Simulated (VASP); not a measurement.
# AlP (F-43m) in VASP: further runs

AlP is run at these levels: PBE, LDA, PBEsol; tasks: single point.

Everything below comes from runs of VASP 6.6.1. Logs are shortened: lines on timing, memory, paths and dates and some standing lists are left out, and cuts for length are marked.

**Experimental background.**

A printed reference work, data compilation reports, for a bulk crystal of AlP at 4.2 K: band gap 2.505 eV (indirect).

How close the calculation comes is told below.

### Step 1. The cell of the first run

It takes space group F-43m (No. 216, cubic). The conventional cell has a = 5.451 Å, b = 5.451 Å, c = 5.451 Å, α = 90.00°, β = 90.00°, γ = 90.00°. Within 3.1 Å of P (site symmetry -43m) lie 4 Al at 2.36 Å. Within 3.1 Å of Al (site symmetry -43m) lie 4 P at 2.36 Å.

### Step 2. Single point, PBE

Input file INCAR:

```
SYSTEM = AlP
PREC = Accurate ; ENCUT = 500
EDIFF = 1E-6 ; ISMEAR = -1
SIGMA = 0.06 ; LREAL = .FALSE.
LASPH = .TRUE. ; NELM = 120
ALGO = Normal ; ISIF = 2
LWAVE = .FALSE. ; LCHARG = .FALSE.
GGA = PE ; NBANDS = 11
GGA_COMPAT = .FALSE.
```

Input file KPOINTS:

```
regular mesh
0
G
  6 6 6
  0 0 0
```

Input file POSCAR:

```
AlP
1.0
    0.0000000000      2.7255000000      2.7255000000
    2.7255000000      0.0000000000      2.7255000000
    2.7255000000      2.7255000000      0.0000000000
P Al
1 1
Direct
    0.7500000000      0.7500000000      0.7500000000
    0.0000000000      0.0000000000      0.0000000000
```

Potentials or basis: VASP PAW PBE potentials, release 64 (P, Al).

Command:

```console
cat potpaw_PBE.64/P/POTCAR potpaw_PBE.64/Al/POTCAR > POTCAR
mpirun -np 1 vasp_std > vasp.out
```

OUTCAR:

```text
SYSTEM = AlP
   PREC = Accurate
   ENCUT = 500
   EDIFF = 1E-6
   ISMEAR = -1
   LREAL = .FALSE.
   LASPH = .TRUE.
   NELM = 120
   ISIF = 2
   GGA = PE

 ion  position               nearest neighbor table
   1  0.750  0.750  0.750-   2 2.36   2 2.36   2 2.36   2 2.36
   2  0.000  0.000  0.000-   1 2.36   1 2.36   1 2.36   1 2.36

  LATTYP: Found a face centered cubic cell.
 ALAT       =     5.4510000000

  Lattice vectors:

 A1 = (   0.0000000000,   2.7255000000,   2.7255000000)
 A2 = (   2.7255000000,   0.0000000000,   2.7255000000)
 A3 = (   2.7255000000,   2.7255000000,   0.0000000000)

Analysis of symmetry for initial positions (statically):
=====================================================================
 Subroutine PRICEL returns:
 Original cell was already a primitive cell.

 Routine SETGRP: Setting up the symmetry group for a
 face centered cubic supercell.

 Subroutine GETGRP returns: Found 24 space group operations
 (whereof 24 operations were pure point group operations)
 out of a pool of 48 trial point group operations.

The static configuration has the point symmetry T_d .

Analysis of symmetry for dynamics (positions and initial velocities):
=====================================================================
 Subroutine PRICEL returns:
 Original cell was already a primitive cell.

 Routine SETGRP: Setting up the symmetry group for a
 face centered cubic supercell.

 Subroutine GETGRP returns: Found 24 space group operations
 (whereof 24 operations were pure point group operations)
 out of a pool of 48 trial point group operations.

The dynamic configuration has the point symmetry T_d .

 Subroutine INISYM returns: Found 24 space group operations
 (whereof 24 operations are pure point group operations),
 and found     1 'primitive' translations

----------------------------------------------------------------------------------------

                                     Primitive cell

  volume of cell :      40.4919

  direct lattice vectors                    reciprocal lattice vectors
     0.000000000  2.725500000  2.725500000    -0.183452578  0.183452578  0.183452578
     2.725500000  0.000000000  2.725500000     0.183452578 -0.183452578  0.183452578
     2.725500000  2.725500000  0.000000000     0.183452578  0.183452578 -0.183452578

  length of vectors
     3.854439064  3.854439064  3.854439064     0.317749185  0.317749185  0.317749185

[... 77 lines left out ...]
   ISIF   =      2    stress and relaxation
   ISYM   =      2    0-nonsym 1-usesym 2-fastsym
   POTIM  = 0.5000    time-step for ionic-motion
   TEBEG  =    0.0;   TEEND  =   0.0 temperature during run
   PSTRESS=    0.0 pullay stress
   NELECT =       8.0000    total number of electrons
   NUPDOWN=      -1.0000    fix difference up-down
   EMIN   =  10.00;   EMAX   =-10.00  energy-range for DOS
   EFERMI =   0.00;   METHOD = LEGACY
   ISMEAR =    -1;   SIGMA  =   0.06  broadening in eV -4-tet -1-fermi 0-gaus
   EFERMI_NEDOS =   21; number of points for ismear=-14 and -15
   IALGO  =     38    algorithm
   IMIX   =      4    mixing-type and parameters
     AMIX     =   0.40;   BMIX     =  1.00
     AMIX_MAG =   1.60;   BMIX_MAG =  1.00
  volume/ion in A,a.u.               =      20.25       136.63
  Fermi-wavevector in a.u.,A,eV,Ry     =   0.953488  1.801831 12.369596  0.909140
  Thomas-Fermi vector in A             =   2.082148
   LORBIT       =      0    0 simple, 1 ext, 2 COOP (PROOUT), +10 PAW based schemes
   GGA     = PE    functional components
   LHFCALC =     F    Hartree Fock is set to
   AEXX    =    0.0000 exact exchange contribution
   IVDW    =     0    specifies the selected vdW correction
   LEPSILON=     F    determine dielectric tensor
   LRPA    =     F    only Hartree local field effects (RPA)
 non-spin polarized calculation
  energy-cutoff  :      500.00
  volume of cell :       40.49
 maximum number of plane-waves:      1056
   NGX = 13   NGY = 13   NGZ = 13

 number of electron       8.0000000 magnetization

 Free energy of the ion-electron system (eV)
  ---------------------------------------------------
  ext. energy  EPLUGINS =         0.00000000
  ---------------------------------------------------
  free energy    TOTEN  =       -10.35906955 eV

  energy without entropy =      -10.35906945  energy(sigma->0) =      -10.35906950

 E-fermi :   5.4170     XC(G=0):  -9.2262

 val. band max:        4.6303318601   @ k =   0.0000   0.0000   0.0000
 cond. band min:       6.1969720179   @ k =   0.5000   0.5000   0.0000
 fundamental gap:      1.5666401578
 Fermi energy:         5.4169767192

 k-point     1 :       0.0000    0.0000    0.0000
  band No.  band energies     occupation
      1      -6.9041      2.00000
      2       4.6303      2.00000
      3       4.6303      2.00000
      4       4.6303      2.00000
      5       7.9780      0.00000
      6       9.1960      0.00000
      7       9.1960      0.00000
      8       9.1960      0.00000
      9      13.4683      0.00000
     10      13.4683      0.00000
     11      14.9538      0.00000
[... 197 lines left out ...]
 k-point    16 :      -0.3333    0.5000    0.1667
  band No.  band energies     occupation
      1      -4.5059      2.00000
      2      -0.4267      2.00000
      3       1.7060      2.00000
      4       1.9487      2.00000
      5       7.9449      0.00000
      6       8.9488      0.00000
      7      12.3067      0.00000
      8      12.6566      0.00000
      9      15.9244      0.00000
     10      16.6127      0.00000
     11      17.9516      0.00000

------------------------ aborting loop because EDIFF is reached ----------------------------------------

  FORCE on cell =-STRESS in cart. coord.  units (eV):
  Direction    XX          YY          ZZ          XY          YZ          ZX
  --------------------------------------------------------------------------------------
  -------------------------------------------------------------------------------------
  Total        0.6778614      0.6778614      0.6778614     -0.0000000      0.0000000     -0.0000000
  in kB       26.8214903     26.8214903     26.8214903     -0.0000000      0.0000000     -0.0000000
  external PRESSURE =      26.8214903 kB  Pullay stress =       0.0000000 kB

 VOLUME and BASIS-vectors are now :
 -----------------------------------------------------------------------------
  energy-cutoff  :      500.00
  volume of cell :       40.49
      direct lattice vectors                 reciprocal lattice vectors
     0.000000000  2.725500000  2.725500000    -0.183452578  0.183452578  0.183452578
     2.725500000  0.000000000  2.725500000     0.183452578 -0.183452578  0.183452578
     2.725500000  2.725500000  0.000000000     0.183452578  0.183452578 -0.183452578

 POSITION                                       TOTAL-FORCE (eV/Angst)
 -----------------------------------------------------------------------------------
      4.08825      4.08825      4.08825         0.000000      0.000000      0.000000
      0.00000      0.00000      0.00000        -0.000000     -0.000000     -0.000000
 -----------------------------------------------------------------------------------
    total drift:                                0.000000      0.000000      0.000000

  FREE ENERGIE OF THE ION-ELECTRON SYSTEM (eV)
  ---------------------------------------------------
  free  energy   TOTEN  =       -10.3590695528 eV

  energy  without entropy=      -10.3590694453  energy(sigma->0) =      -10.35906950
```

stdout:

```text
POSCAR found type information on POSCAR P Al
 POSCAR found :  2 types and       2 ions
 scaLAPACK will be used
 LDA part: xc-table for (Slater+PW92), standard interpolation
 POSCAR, INCAR and KPOINTS ok, starting setup
 FFT: planning ... GRIDC
 FFT: planning ... GRID_SOFT
 FFT: planning ... GRID
 WAVECAR not read
 entering main loop
```

Run time: 6 s. Hardware: 1 thread of Intel Xeon Platinum 8488C (Sapphire Rapids), shared host; peak memory 0.15 GiB.

What came out:

```
Free energy            : -10.3591 eV
Pressure               : 2.7 GPa
Band gap on the k mesh : 1.57 eV (least direct gap 3.35 eV)
```

Levels at points of the mesh, in eV from the valence-band top:
```
           k point  band 1  band 2  band 3  band 4  band 5  band 6  band 7  band 8
(0.00, 0.00, 0.00)  -11.53    0.00    0.00    0.00    3.35    4.57    4.57    4.57
(0.50, 0.00, 0.00)   -9.84   -5.55   -0.77   -0.77    2.83    4.82    4.82    8.29
(0.50, 0.50, 0.00)   -9.17   -5.33   -2.11   -2.11    1.57    2.46   11.11   11.11
```

A k mesh can miss the band edges.

### Step 3. Single point, LDA

Input file INCAR:

```
PREC = Accurate ; ENCUT = 500
EDIFF = 1E-6 ; ISMEAR = 0
SIGMA = 0.02 ; LREAL = False
LASPH = True ; NELM = 120
ALGO = Normal ; ISIF = 2
LWAVE = False ; LCHARG = True
LELF = True ; LVHAR = True
NBANDS = 11 ; GGA_COMPAT = False
```

Input file KPOINTS:

```
Automatic mesh
0
Gamma
  8 8 8
```

POSCAR is that of step 2.

Potentials or basis: VASP PAW LDA potentials, release 64 (P, Al).

Command:

```console
cat potpaw_LDA.64/P/POTCAR potpaw_LDA.64/Al/POTCAR > POTCAR
mpirun -np 1 vasp_std > vasp.out
```

OUTCAR:

```text
PREC = Accurate
   ENCUT = 500
   EDIFF = 1E-6
   ISMEAR = 0
   LREAL = False
   LASPH = True
   NELM = 120
   ISIF = 2

 ion  position               nearest neighbor table
   1  0.750  0.750  0.750-   2 2.36   2 2.36   2 2.36   2 2.36
   2  0.000  0.000  0.000-   1 2.36   1 2.36   1 2.36   1 2.36

  LATTYP: Found a face centered cubic cell.
 ALAT       =     5.4510000000

  Lattice vectors:

 A1 = (   0.0000000000,   2.7255000000,   2.7255000000)
 A2 = (   2.7255000000,   0.0000000000,   2.7255000000)
 A3 = (   2.7255000000,   2.7255000000,   0.0000000000)

Analysis of symmetry for initial positions (statically):
=====================================================================
 Subroutine PRICEL returns:
 Original cell was already a primitive cell.

 Routine SETGRP: Setting up the symmetry group for a
 face centered cubic supercell.

 Subroutine GETGRP returns: Found 24 space group operations
 (whereof 24 operations were pure point group operations)
 out of a pool of 48 trial point group operations.

The static configuration has the point symmetry T_d .

Analysis of symmetry for dynamics (positions and initial velocities):
=====================================================================
 Subroutine PRICEL returns:
 Original cell was already a primitive cell.

 Routine SETGRP: Setting up the symmetry group for a
 face centered cubic supercell.

 Subroutine GETGRP returns: Found 24 space group operations
 (whereof 24 operations were pure point group operations)
 out of a pool of 48 trial point group operations.

The dynamic configuration has the point symmetry T_d .

 Subroutine INISYM returns: Found 24 space group operations
 (whereof 24 operations are pure point group operations),
 and found     1 'primitive' translations

----------------------------------------------------------------------------------------

                                     Primitive cell

  volume of cell :      40.4919
[... 111 lines left out ...]
  Fermi-wavevector in a.u.,A,eV,Ry     =   0.953488  1.801831 12.369596  0.909140
  Thomas-Fermi vector in A             =   2.082148
   LORBIT       =      0    0 simple, 1 ext, 2 COOP (PROOUT), +10 PAW based schemes
   GGA     = CA    functional components
   LHFCALC =     F    Hartree Fock is set to
   AEXX    =    0.0000 exact exchange contribution
   IVDW    =     0    specifies the selected vdW correction
   LEPSILON=     F    determine dielectric tensor
   LRPA    =     F    only Hartree local field effects (RPA)
 non-spin polarized calculation
 Gauss-broadening in eV      SIGMA  =   0.02
  energy-cutoff  :      500.00
  volume of cell :       40.49
 maximum number of plane-waves:      1056
   NGX = 13   NGY = 13   NGZ = 13

 number of electron       8.0000000 magnetization

 Free energy of the ion-electron system (eV)
  ---------------------------------------------------
  ext. energy  EPLUGINS =         0.00000000
  ---------------------------------------------------
  free energy    TOTEN  =       -11.41143129 eV

  energy without entropy =      -11.41143129  energy(sigma->0) =      -11.41143129

 E-fermi :   4.5862     XC(G=0):  -9.4679

 val. band max:        4.4959602015   @ k =   0.0000   0.0000   0.0000
 cond. band min:       5.9280716635   @ k =   0.5000   0.5000   0.0000
 fundamental gap:      1.4321114620
 Fermi energy:         4.5861779391

 k-point     1 :       0.0000    0.0000    0.0000
  band No.  band energies     occupation
      1      -7.0379      2.00000
      2       4.4960      2.00000
      3       4.4960      2.00000
      4       4.4960      2.00000
      5       7.6567      0.00000
      6       8.9752      0.00000
      7       8.9752      0.00000
      8       8.9752      0.00000
      9      13.3143      0.00000
     10      13.3143      0.00000
     11      14.5133      0.00000
[... 309 lines left out ...]
 k-point    24 :      -0.3750    0.2500    0.1250
  band No.  band energies     occupation
      1      -5.0095      2.00000
      2      -0.7401      2.00000
      3       1.8538      2.00000
      4       2.9858      2.00000
      5       8.3443      0.00000
      6       8.9135      0.00000
      7      11.3115      0.00000
      8      12.1096      0.00000
      9      13.3895      0.00000
     10      15.8507      0.00000
     11      17.1634      0.00000

 [... further k-points ...]
[... 5 lines left out ...]
  --------------------------------------------------------------------------------------
  -------------------------------------------------------------------------------------
  Total       -0.1977915     -0.1977915     -0.1977915      0.0000000      0.0000000     -0.0000000
  in kB       -7.8261784     -7.8261784     -7.8261784      0.0000000      0.0000000     -0.0000000
  external PRESSURE =      -7.8261784 kB  Pullay stress =       0.0000000 kB

 VOLUME and BASIS-vectors are now :
 -----------------------------------------------------------------------------
  energy-cutoff  :      500.00
  volume of cell :       40.49
      direct lattice vectors                 reciprocal lattice vectors
     0.000000000  2.725500000  2.725500000    -0.183452578  0.183452578  0.183452578
     2.725500000  0.000000000  2.725500000     0.183452578 -0.183452578  0.183452578
     2.725500000  2.725500000  0.000000000     0.183452578  0.183452578 -0.183452578

 POSITION                                       TOTAL-FORCE (eV/Angst)
 -----------------------------------------------------------------------------------
      4.08825      4.08825      4.08825         0.000000      0.000000      0.000000
      0.00000      0.00000      0.00000        -0.000000     -0.000000     -0.000000
 -----------------------------------------------------------------------------------
    total drift:                                0.000000      0.000000      0.000000

  FREE ENERGIE OF THE ION-ELECTRON SYSTEM (eV)
  ---------------------------------------------------
  free  energy   TOTEN  =       -11.4114312931 eV

  energy  without entropy=      -11.4114312931  energy(sigma->0) =      -11.41143129
```

OSZICAR:

```text
N       E                     dE             d eps       ncg     rms          rms(c)
DAV:   1     0.883921566001E+01    0.88392E+01   -0.28029E+03   646   0.522E+02
DAV:   2    -0.110376898860E+02   -0.19877E+02   -0.19090E+02   806   0.875E+01
DAV:   3    -0.118384305568E+02   -0.80074E+00   -0.79958E+00   814   0.168E+01
DAV:   4    -0.118445720969E+02   -0.61415E-02   -0.61410E-02   767   0.177E+00
DAV:   5    -0.118446533078E+02   -0.81211E-04   -0.81210E-04   799   0.199E-01    0.466E+00
DAV:   6    -0.114811110597E+02    0.36354E+00   -0.69595E-01   724   0.305E+00    0.290E+00
DAV:   7    -0.114166826414E+02    0.64428E-01   -0.22331E-01   785   0.186E+00    0.144E+00
DAV:   8    -0.114115867743E+02    0.50959E-02   -0.17268E-02   751   0.607E-01    0.185E-01
DAV:   9    -0.114114157104E+02    0.17106E-03   -0.12172E-03   744   0.175E-01    0.584E-02
DAV:  10    -0.114114284891E+02   -0.12779E-04   -0.42066E-05   771   0.338E-02    0.203E-02
DAV:  11    -0.114114315694E+02   -0.30803E-05   -0.64745E-06   737   0.137E-02    0.139E-02
DAV:  12    -0.114114312931E+02    0.27624E-06   -0.11609E-06   439   0.460E-03
   1 F= -.11411431E+02 E0= -.11411431E+02  d E =-.962042E-13
```

Wall time 8.6 s (1 thread of Intel Xeon Platinum 8488C (Sapphire Rapids), shared host); peak memory 0.14 GiB.

What came out:

- Free energy: -11.4114 eV
- Pressure: -0.8 GPa
- Band gap on the k mesh: 1.43 eV (least direct gap 3.16 eV)

Levels at points of the mesh, in eV from the valence-band top:
| k point | band 1 | band 2 | band 3 | band 4 | band 5 | band 6 | band 7 | band 8 | band 9 |
| --- | --- | --- | --- | --- | --- | --- | --- | --- | --- |
| (0.00, 0.00, 0.00) | -11.53 | 0.00 | 0.00 | 0.00 | 3.16 | 4.48 | 4.48 | 4.48 | 8.82 |
| (0.50, 0.00, 0.00) | -9.82 | -5.60 | -0.77 | -0.77 | 2.69 | 4.73 | 4.73 | 8.08 | 11.52 |
| (0.50, 0.50, 0.00) | -9.15 | -5.37 | -2.13 | -2.13 | 1.43 | 2.33 | 10.93 | 10.93 | 11.88 |

(Continued in part 2 of 2.)
